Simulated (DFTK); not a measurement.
# PbO (Litharge) (P4/nmm) in DFTK: notebook, part 2 of 2

DFTK 0.8.2. Earlier steps stand in the parts before.

## Step 5: Band structure, BJ06

The input, run.jl:

```julia
using DFTK
using PseudoPotentialData
using Unitful, UnitfulAtomic
using LinearAlgebra, Printf
include("save.jl")
disable_threading()

# lattice vectors are the columns
lattice = austrip(1u"Å") * [          3.99            0.0            0.0;
                      0.0           3.99            0.0;
                      0.0            0.0           5.01]
symbols   = [:Pb, :Pb, :O, :O]
positions = [[0.5, 0.0, 0.76],
             [0.0, 0.5, 0.24],
             [0.5, 0.5, 0.0],
             [0.0, 0.0, 0.0]]
pseudopotentials = Dict(:O => "O.upf", :Pb => "Pb.upf")
elements = Dict(s => ElementPsp(s, pseudopotentials; rcut=10.0) for s in unique(symbols))
atoms    = [elements[s] for s in symbols]

build_model(lattice, positions; symmetries=true) =
    model_DFT(lattice, atoms, positions;
              functionals=[:mgga_x_tb09, :lda_c_pw],
              temperature=austrip(0.05u"eV"),
              smearing=Smearing.FermiDirac(),
              symmetries)
Ecut  = 45.0  # hartree
kgrid = [5, 5, 4]
tol   = 1e-6
to_GPa = ustrip(uconvert(u"GPa", 1u"hartree/bohr^3"))

model = build_model(lattice, positions)
basis = PlaneWaveBasis(model; Ecut, kgrid)
display(basis)
scfres = self_consistent_field(basis;
                               tol,
                               nbandsalg=AdaptiveBands(model; n_bands_converge=25))
display(scfres.energies)
@printf "Fermi level: %.6f eV\n" ustrip(auconvert(u"eV", something(scfres.εF, NaN)))
println("Levels at the first k-point (eV): ", round.(ustrip.(auconvert.(u"eV", scfres.eigenvalues[1][1:scfres.n_bands_converge])); digits=4))
save_scf!(scfres)

points = Dict("G" => [0.0, 0.0, 0.0], "A" => [0.5, 0.5, 0.5], "M" => [0.5, 0.5, 0.0], "R" => [0.0, 0.5, 0.5], "X" => [0.0, 0.5, 0.0], "Z" => [0.0, 0.0, 0.5])
segments = [("G", "X", 5), ("X", "M", 5), ("M", "G", 7), ("G", "Z", 4), ("Z", "R", 5), ("R", "A", 5), ("A", "Z", 7), ("X", "R", 4), ("M", "A", 4)]
kcoords = vcat([[points[a] + t * (points[b] - points[a]) for t in range(0, 1, n)] for (a, b, n) in segments]...)
bands = compute_bands(scfres, ExplicitKpoints(kcoords); n_bands=27, tol=1e-5)
for (k, ε) in zip(bands.basis.kpoints, bands.eigenvalues)
    @printf "%d %8.4f %8.4f %8.4f " k.spin k.coordinate...
    println(join([@sprintf("%9.4f", e) for e in ustrip.(auconvert.(u"eV", ε .- scfres.εF))]))
end
results["band_energies"] = rows(bands.eigenvalues); results["band_kpoints"] = rows(kcoords)
```

Potentials or basis: SG15 1.2 (PBE).

Started as:

```sh
$ julia --threads=1 run.jl  # save.jl only writes the numbers to a file and isn't shown; printed stress counts tension as positive
```

The program printed:

```text
PlaneWaveBasis discretization:

    Ecut                 : 45.0 Ha
    fft_size             : (48, 48, 60), 138240 total points
    kgrid                : MonkhorstPack([5, 5, 4])
    num.   red. kpoints  : 100
    num. irred. kpoints  : 18

    Discretized Model(mgga_x_tb09+lda_c_pw, 3D):
        lattice (in Bohr)    : [7.54001   , 0         , 0         ]
                               [0         , 7.54001   , 0         ]
                               [0         , 0         , 9.46753   ]
        unit cell volume     : 538.25 Bohr³

        atoms                : O₂Pb₂
        atom potentials      : ElementPsp(:Pb, "Pb.upf")
                               ElementPsp(:Pb, "Pb.upf")
                               ElementPsp(:O, "O.upf")
                               ElementPsp(:O, "O.upf")

        num. electrons       : 40
        spin polarization    : none
        temperature          : 0.0018375 Ha
        smearing             : DFTK.Smearing.FermiDirac()

        terms                : Kinetic()
                               AtomicLocal()
                               AtomicNonlocal()
                               Ewald(nothing)
                               PspCorrection()
                               Hartree()
                               Xc(mgga_x_tb09, lda_c_pw)
                               Entropy()
n     Energy            log10(ΔE)   log10(Δρ)   log10(Δτ)   Diag
---   ---------------   ---------   ---------   ---------   ----
  1   -124.2725142377                   -0.23        1.02    4.5
  2   -126.1688801236        0.28       -0.07        0.74    4.2
  3   -125.6258956937   +   -0.27       -0.70        0.52    5.1
  4   -126.5600326985       -0.03       -0.40        0.27    4.9
  5   -125.8785870830   +   -0.17       -0.72        0.21    3.9
  6   -125.9965001566       -0.93       -0.67       -0.89    3.3
  7   -125.0453766728   +   -0.02       -0.26        0.06    3.7
  8   -125.5731187888       -0.28       -0.37       -0.25    3.3
  9   -125.2470903194   +   -0.49       -0.28       -0.47    3.0
 10   -125.6580545397       -0.39       -0.41       -0.33    3.1
 11   -125.4240234330   +   -0.63       -0.34       -0.57    2.8
 12   -125.5956523181       -0.77       -0.39       -0.72    2.3
 13   -125.5708837887   +   -1.61       -0.39       -1.62    1.0
 14   -125.5955795715       -1.61       -0.40       -1.63    1.0
 15   -126.2284756632       -0.20       -0.93       -0.03    3.8
 16   -125.9076059433   +   -0.49       -0.59       -0.29    3.1
 17   -126.2809524577       -0.43       -1.11       -0.20    3.3
 18   -126.1889945536   +   -1.04       -0.99       -0.77    2.5
 19   -126.2980778155       -0.96       -1.42       -0.67    2.5
 20   -126.3116122092       -1.87       -1.88       -1.46    1.4
 21   -126.3346341268       -1.64       -1.82       -1.16    2.0
 22   -126.3745251599       -1.40       -1.26       -0.97    2.8
 23   -126.3229689124   +   -1.29       -1.70       -0.91    3.0
 24   -126.3483496214       -1.60       -1.52       -1.31    2.1
 25   -126.3357728291   +   -1.90       -1.63       -1.64    1.0
 26   -126.3395926074       -2.42       -1.62       -2.21    1.0
 27   -126.3251732395   +   -1.84       -1.91       -1.50    1.1
 28   -126.3305132397       -2.27       -1.87       -2.19    1.0
 29   -126.3164602236   +   -1.85       -2.61       -1.53    1.4
 30   -126.3214821286       -2.30       -2.40       -2.21    2.6
 31   -126.3177758259   +   -2.43       -2.81       -2.12    1.9
 32   -126.3170557855   +   -3.14       -3.32       -2.53    1.8
 33   -126.3177349391       -3.17       -3.09       -2.93    1.9
 34   -126.3173428861   +   -3.41       -3.20       -3.18    1.1
 35   -126.3172748465   +   -4.17       -3.27       -3.66    1.0
 36   -126.3171386346   +   -3.87       -3.38       -3.46    1.0
 37   -126.3169732152   +   -3.78       -3.56       -3.41    1.4
 38   -126.3168998363   +   -4.13       -3.71       -3.65    1.2
 39   -126.3168599785   +   -4.40       -3.81       -3.90    1.4
 40   -126.3168022955   +   -4.24       -3.97       -3.83    1.4
 41   -126.3167601894   +   -4.38       -4.17       -3.91    1.6
 42   -126.3166765676   +   -4.08       -5.00       -3.70    2.0
 43   -126.3166832817       -5.17       -5.40       -4.80    2.9
 44   -126.3166555726   +   -4.56       -4.69       -4.21    3.2
 45   -126.3166889658       -4.48       -5.60       -4.12    3.1
 46   -126.3166697571   +   -4.72       -5.03       -4.37    3.2
 47   -126.3166872308       -4.76       -5.70       -4.39    3.0
 48   -126.3166783488   +   -5.05       -5.59       -4.72    2.9
 49   -126.3166890286       -4.97       -5.29       -4.60    3.0
 50   -126.3166818208   +   -5.14       -5.89       -4.80    2.3
 51   -126.3166852850       -5.46       -5.52       -5.15    2.3
 52   -126.3166829074   +   -5.62       -5.80       -5.32    2.0
 53   -126.3166837591       -6.07       -5.73       -5.88    1.0
 54   -126.3166827393   +   -5.99       -5.93       -5.69    1.0
 55   -126.3166826202   +   -6.92       -6.05       -6.24    1.0
Energy breakdown (in Ha):
    Kinetic             74.7202977
    AtomicLocal         -89.8838213
    AtomicNonlocal      -40.4872291
    Ewald               -113.5690016
    PspCorrection       11.8103317
    Hartree             33.4229712
    Xc                  -2.3302312
    Entropy             -0.0000000

    total               -126.316682620219
Fermi level: 1.907859 eV
Levels at the first k-point (eV): [-17.7977, -16.8073, -13.1754, -13.1754, -13.0781, -13.0731, -12.9054, -12.8513, -12.8487, -12.8487, -12.7738, -11.9919, -6.0514, -5.4868, -3.4996, -3.4996, -0.9769, -0.9769, -0.9346, 1.0466, 3.5488, 6.5554, 6.6574, 6.6574, 7.5474]
1   0.0000   0.0000   0.0000  -19.7055 -18.7152 -15.0833 -15.0833 -14.9859 -14.9809 -14.8132 -14.7592 -14.7566 -14.7566 -14.6817 -13.8998  -7.9592  -7.3946  -5.4074  -5.4074  -2.8847  -2.8847  -2.8425  -0.8613   1.6409   4.6476   4.7496   4.7496   5.6396   5.6396   6.8920
1   0.0000   0.1250   0.0000  -19.6595 -18.7437 -15.0722 -15.0710 -14.9690 -14.9683 -14.8240 -14.7657 -14.7589 -14.7287 -14.6917 -13.9176  -8.0408  -7.3818  -5.3413  -5.3130  -3.2545  -2.9842  -2.8402  -0.8805   2.0612   3.6670   4.8260   5.1907   5.2132   5.7069   7.0991
1   0.0000   0.2500   0.0000  -19.5320 -18.8298 -15.0409 -15.0371 -14.9394 -14.9180 -14.8528 -14.7685 -14.7652 -14.7167 -14.6601 -13.9885  -8.1894  -7.4340  -5.1320  -5.0442  -3.6780  -3.2654  -3.0866  -1.1478   2.7673   2.8268   4.6944   5.0464   5.6727   5.8502   7.3544
1   0.0000   0.3750   0.0000  -19.3509 -18.9704 -14.9954 -14.9922 -14.9267 -14.8943 -14.8493 -14.7698 -14.7686 -14.7447 -14.5325 -14.1359  -8.2167  -7.6844  -4.7784  -4.6417  -3.9068  -3.6810  -3.2252  -1.8641   2.5156   2.9580   5.0641   5.3741   5.8992   6.0089   7.7925
1   0.0000   0.5000   0.0000  -19.1524 -19.1524 -14.9500 -14.9500 -14.9438 -14.9438 -14.7917 -14.7917 -14.7641 -14.7641 -14.3393 -14.3393  -8.0212  -8.0212  -4.3234  -4.3234  -4.1641  -4.1641  -2.7126  -2.7126   2.6818   2.6818   5.7131   5.7131   5.7783   5.7783   8.5510
1   0.0000   0.5000   0.0000  -19.1524 -19.1524 -14.9500 -14.9500 -14.9438 -14.9438 -14.7917 -14.7917 -14.7641 -14.7641 -14.3393 -14.3393  -8.0212  -8.0212  -4.3234  -4.3234  -4.1641  -4.1641  -2.7126  -2.7126   2.6818   2.6818   5.7131   5.7131   5.7783   5.7783   8.5510
[... 38 lines left out ...]
1   0.5000   0.5000   0.3333  -19.0743 -19.0743 -14.8905 -14.8905 -14.8146 -14.8146 -14.8135 -14.8135 -14.7534 -14.7534 -14.2142 -14.2142  -9.0243  -9.0243  -4.9960  -4.9960  -3.0138  -3.0138  -2.2519  -2.2519   1.7570   1.7570   4.9532   4.9532   4.9949   4.9949   9.5682
1   0.5000   0.5000   0.5000  -19.0749 -19.0749 -14.8689 -14.8689 -14.8406 -14.8406 -14.8134 -14.8134 -14.7701 -14.7701 -14.1778 -14.1778  -9.0099  -9.0099  -5.0947  -5.0947  -3.1329  -3.1329  -2.2528  -2.2528   2.6612   2.6612   3.8961   3.8961   5.0721   5.0721  10.4061
```

What came out:

```yaml
Band_gap_on_the_k_mesh: 1.72 eV, indirect (least direct gap 2.50 eV)
Band_gap_along_the_path: 1.26 eV, indirect (least direct gap 2.50 eV)
```

Levels at the corners of the path, in eV from the valence-band top:
```tsv
point	band 18	band 19	band 20	band 21	band 22	band 23
Γ	-2.02	-1.98	0.00	2.50	5.51	5.61
X	-3.30	-1.85	-1.85	3.54	3.54	6.57
M	-1.77	-1.39	-1.39	1.26	1.26	5.54
Γ	-2.02	-1.98	0.00	2.50	5.51	5.61
Z	-2.06	-2.00	-1.21	2.21	3.91	3.91
R	-3.27	-1.21	-1.21	3.19	3.19	6.23
A	-2.27	-1.39	-1.39	3.52	3.52	4.76
Z	-2.06	-2.00	-1.21	2.21	3.91	3.91
X	-3.30	-1.85	-1.85	3.54	3.54	6.57
R	-3.27	-1.21	-1.21	3.19	3.19	6.23
M	-1.77	-1.39	-1.39	1.26	1.26	5.54
A	-2.27	-1.39	-1.39	3.52	3.52	4.76
```

Caveat: the program leaves the constant c of mgga_x_tb09 at 1, so the potential is Becke-Johnson's (BJ06) and not Tran and Blaha's, with levels but no total energy; the potentials were made for another functional, which shifts forces and pressure; spin-orbit coupling is left out, which as a rule narrows the gap of such compounds by several tenths of an eV; the mesh misses the band edges, which the band path finds closer together.

## Step 6: The runs side by side

| level | pressure (GPa) | largest force (eV/Å) |
| --- | --- | --- |
| AM05 | 0.3 | 0.29 |
| WC | -0.5 | 0.24 |
| r2SCAN | -0.6 | 0.42 |
| BJ06 | - | - |

Alike in all rows: task band structure; potentials or basis SG15 1.2 (PBE); no spin polarisation; cell as given; k mesh 5 × 5 × 4; cutoff (eV) 1225; smearing fermi-dirac 0.05 eV.

The pressure there spans -0.6 GPa (r2SCAN) to 0.3 GPa (AM05); a positive pressure means that this level wants a larger cell, a negative one a smaller.

Caveats: the potentials were made for another functional, which shifts forces and pressure; spin-orbit coupling is left out, which moves the levels of the heavy elements (some runs); the program leaves the constant c of mgga_x_tb09 at 1, so the potential is Becke-Johnson's (BJ06) and not Tran and Blaha's, with levels but no total energy (some runs); spin-orbit coupling is left out, which as a rule narrows the gap of such compounds by several tenths of an eV (some runs); the mesh misses the band edges, which the band path finds closer together (some runs).

Total energies depend on the potentials used, so only differences within one code and one set of settings carry meaning.
